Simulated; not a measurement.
Method: DFT r2SCAN, scalar-relativistic, plane waves, PAW.

Structure of CaGaN:

```
CELL_PARAMETERS angstrom
3.56515 0.00000 0.00000
0.00000 3.56515 0.00000
0.00000 0.00000 7.49458
ATOMIC_POSITIONS crystal
Ca 0.00000 0.50000 0.64904
Ca 0.50000 0.00000 0.35096
Ga 0.00000 0.50000 0.08198
Ga 0.50000 0.00000 0.91802
N 0.00000 0.50000 0.32767
N 0.50000 0.00000 0.67233
```

Cutoff 500 eV; k points 10×10×6 on the computed 6-atom cell (Γ-centred); Gaussian smearing, width 0.10 eV; no spin polarisation.

Levels along Γ–X–M–Γ–Z–R–A–Z | X–R | M–A, in eV from the Fermi level, sorted by energy at each point. Points in fractions of the primitive reciprocal vectors: Γ (0.000 0.000 0.000), X (0.000 0.500 0.000), M (0.500 0.500 0.000), Z (0.000 0.000 0.500), R (0.000 0.500 0.500), A (0.500 0.500 0.500).
| point | k (1/Å, with 2π) | band 26 | band 27 | band 28 | band 29 | band 30 | band 31 | band 32 |
| --- | --- | --- | --- | --- | --- | --- | --- | --- |
| Γ | 0.000 | -0.86 | -0.86 | 2.37 | 2.37 | 2.50 | 2.98 | 4.01 |
| - | 0.126 | -0.97 | -0.91 | 1.66 | 2.42 | 2.65 | 3.28 | 4.20 |
| - | 0.252 | -1.22 | -1.06 | 0.62 | 2.56 | 3.01 | 3.57 | 4.42 |
| - | 0.378 | -1.45 | -1.26 | -0.31 | 2.83 | 3.37 | 3.97 | 4.54 |
| - | 0.503 | -1.59 | -1.46 | -1.04 | 3.23 | 3.59 | 4.56 | 4.67 |
| - | 0.629 | -1.72 | -1.64 | -1.52 | 3.75 | 3.75 | 4.81 | 4.86 |
| - | 0.755 | -1.80 | -1.78 | -1.76 | 3.92 | 4.38 | 4.51 | 5.04 |
| X | 0.881 | -1.88 | -1.81 | -1.81 | 4.18 | 4.18 | 5.11 | 5.11 |
| - | 1.007 | -1.87 | -1.82 | -1.82 | 3.96 | 3.96 | 4.39 | 4.39 |
| - | 1.133 | -1.88 | -1.77 | -1.77 | 2.90 | 2.90 | 4.34 | 4.34 |
| - | 1.259 | -1.95 | -1.67 | -1.67 | 1.77 | 1.77 | 4.40 | 4.40 |
| - | 1.385 | -2.04 | -1.56 | -1.56 | 0.74 | 0.74 | 4.46 | 4.46 |
| - | 1.511 | -2.10 | -1.46 | -1.46 | -0.09 | -0.09 | 4.33 | 4.33 |
| - | 1.637 | -2.05 | -1.42 | -1.42 | -0.66 | -0.66 | 4.14 | 4.14 |
| M | 1.762 | -1.98 | -1.43 | -1.43 | -0.86 | -0.86 | 4.06 | 4.06 |
| - | 1.940 | -1.95 | -1.56 | -1.23 | -0.80 | -0.21 | 4.12 | 4.30 |
| - | 2.118 | -1.85 | -1.75 | -1.01 | -0.60 | 1.32 | 4.31 | 4.38 |
| - | 2.296 | -1.84 | -1.70 | -0.76 | -0.23 | 3.19 | 4.10 | 4.54 |
| - | 2.474 | -1.76 | -1.47 | -0.28 | 0.36 | 3.87 | 4.40 | 5.04 |
| - | 2.652 | -1.47 | -1.20 | 0.50 | 1.14 | 3.58 | 3.69 | 4.95 |
| - | 2.831 | -1.07 | -0.96 | 1.51 | 1.95 | 2.81 | 3.45 | 4.35 |
| Γ | 3.009 | -0.86 | -0.86 | 2.37 | 2.37 | 2.50 | 2.98 | 4.01 |
| - | 3.068 | -0.86 | -0.86 | 2.39 | 2.39 | 2.50 | 2.92 | 3.97 |
| - | 3.128 | -0.87 | -0.87 | 2.45 | 2.45 | 2.51 | 2.74 | 3.91 |
| - | 3.188 | -0.89 | -0.89 | 2.47 | 2.53 | 2.54 | 2.54 | 3.89 |
| - | 3.248 | -0.90 | -0.90 | 2.16 | 2.55 | 2.65 | 2.65 | 3.90 |
| - | 3.308 | -0.92 | -0.92 | 1.87 | 2.56 | 2.76 | 2.76 | 3.91 |
| - | 3.368 | -0.93 | -0.93 | 1.67 | 2.58 | 2.85 | 2.85 | 3.88 |
| Z | 3.428 | -0.93 | -0.93 | 1.59 | 2.58 | 2.88 | 2.88 | 3.87 |
| - | 3.554 | -1.07 | -0.98 | 1.64 | 2.14 | 2.74 | 2.92 | 4.00 |
| - | 3.679 | -1.32 | -1.11 | 0.87 | 2.02 | 3.04 | 3.14 | 4.34 |
| - | 3.805 | -1.45 | -1.29 | -0.18 | 2.30 | 3.29 | 3.71 | 4.48 |
| - | 3.931 | -1.60 | -1.49 | -1.06 | 2.62 | 3.68 | 4.25 | 4.42 |
| - | 4.057 | -1.73 | -1.73 | -1.65 | 2.96 | 4.13 | 4.21 | 5.04 |
| - | 4.183 | -2.14 | -1.81 | -1.77 | 3.32 | 3.92 | 4.87 | 5.48 |
| R | 4.309 | -2.28 | -1.82 | -1.82 | 3.65 | 3.65 | 5.63 | 5.63 |
| - | 4.435 | -2.25 | -1.83 | -1.83 | 3.62 | 3.62 | 4.80 | 4.80 |
| - | 4.561 | -2.19 | -1.82 | -1.82 | 3.35 | 3.35 | 3.73 | 3.73 |
| - | 4.687 | -2.18 | -1.72 | -1.72 | 2.34 | 2.34 | 3.32 | 3.32 |
| - | 4.812 | -2.25 | -1.50 | -1.50 | 1.37 | 1.37 | 2.95 | 2.95 |
| - | 4.938 | -2.28 | -1.24 | -1.24 | 0.61 | 0.61 | 2.60 | 2.60 |
| - | 5.064 | -2.23 | -1.00 | -1.00 | 0.10 | 0.10 | 2.35 | 2.35 |
| A | 5.190 | -2.20 | -0.88 | -0.88 | -0.10 | -0.10 | 2.27 | 2.27 |
| - | 5.368 | -2.18 | -1.21 | -0.92 | -0.05 | 0.54 | 2.35 | 2.52 |
| - | 5.546 | -2.09 | -1.63 | -0.93 | 0.12 | 2.01 | 2.61 | 3.04 |
| - | 5.724 | -1.94 | -1.86 | -0.75 | 0.44 | 3.03 | 3.14 | 3.98 |
| - | 5.902 | -1.86 | -1.70 | -0.23 | 0.95 | 2.75 | 3.54 | 4.75 |
| - | 6.080 | -1.60 | -1.39 | 0.62 | 1.65 | 2.33 | 3.61 | 4.25 |
| - | 6.258 | -1.15 | -1.08 | 1.59 | 2.12 | 2.42 | 2.88 | 4.24 |
| Z | 6.436 | -0.93 | -0.93 | 1.59 | 2.58 | 2.88 | 2.88 | 3.87 |
| X | 6.436 | -1.88 | -1.81 | -1.81 | 4.18 | 4.18 | 5.11 | 5.11 |
| - | 6.496 | -1.89 | -1.81 | -1.81 | 4.15 | 4.15 | 5.12 | 5.12 |
| - | 6.556 | -1.93 | -1.81 | -1.81 | 4.07 | 4.07 | 5.17 | 5.17 |
| - | 6.616 | -1.99 | -1.82 | -1.82 | 3.96 | 3.96 | 5.25 | 5.25 |
| - | 6.676 | -2.07 | -1.82 | -1.82 | 3.84 | 3.84 | 5.36 | 5.36 |
| - | 6.736 | -2.17 | -1.82 | -1.82 | 3.74 | 3.74 | 5.48 | 5.48 |
| - | 6.796 | -2.25 | -1.82 | -1.82 | 3.67 | 3.67 | 5.59 | 5.59 |
| R | 6.856 | -2.28 | -1.82 | -1.82 | 3.65 | 3.65 | 5.63 | 5.63 |
| M | 6.856 | -1.98 | -1.43 | -1.43 | -0.86 | -0.86 | 4.06 | 4.06 |
| - | 6.915 | -1.99 | -1.40 | -1.40 | -0.82 | -0.82 | 3.87 | 3.87 |
| - | 6.975 | -2.03 | -1.32 | -1.32 | -0.72 | -0.72 | 3.51 | 3.51 |
| - | 7.035 | -2.08 | -1.22 | -1.22 | -0.58 | -0.58 | 3.15 | 3.15 |
| - | 7.095 | -2.13 | -1.09 | -1.09 | -0.42 | -0.42 | 2.81 | 2.81 |
| - | 7.155 | -2.17 | -0.98 | -0.98 | -0.26 | -0.26 | 2.53 | 2.53 |
| - | 7.215 | -2.19 | -0.91 | -0.91 | -0.14 | -0.14 | 2.33 | 2.33 |
| A | 7.275 | -2.20 | -0.88 | -0.88 | -0.10 | -0.10 | 2.27 | 2.27 |

Cost: 1 run of about 3 core-minutes, on Arm Neoverse V1 (shared hosts).